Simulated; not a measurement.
Method: DFT PBE, scalar-relativistic, plane waves, PAW.

Settings: cutoff 420 eV, Γ-centred mesh 12×12×12 on the computed 4-atom cell, Gaussian smearing of 0.05 eV; no spin polarisation.

```xyz
4
Lattice="2.1927 1.2659 7.8813 -2.1927 1.2659 7.8813 0.0000 -2.5319 7.8813" Properties=species:S:1:pos:R:3 pbc="T T T"
Tl    0.0000    0.0000   11.8219
Bi    0.0000    0.0000    0.0000
Se    0.0000    0.0000   17.6150
Se    0.0000    0.0000    6.0287
```

Is this geometry at equilibrium? Which atom feels the largest force?

It isn't. Atom 4 (Se) feels (0.00, 0.00, 0.95) eV/Å, 0.946 eV/Å in size, and symmetry-related atoms feel the same size.

Give all forces and the stress.

```tsv
atom	Fx	Fy	Fz
Tl1	0.000	0.000	0.000
Bi2	0.000	0.000	0.000
Se3	0.000	0.000	-0.946
Se4	0.000	0.000	0.946
```
Stress (GPa, compression positive):
```
-2.92  0.00  0.00
 0.00 -2.92  0.00
 0.00  0.00 -4.66
```

Spin–orbit coupling is left out, which can shift energies with elements as heavy as these.

The PBE single point behind this (4 atoms in its input) took 18 s of wall time on one thread (processor not recorded). The command was `dft run input.yaml --threads 1 --pin off --max-ram 1331MiB --backend cpu --events-out ev --progress --plain --runs-dir out`. The program was a development build.
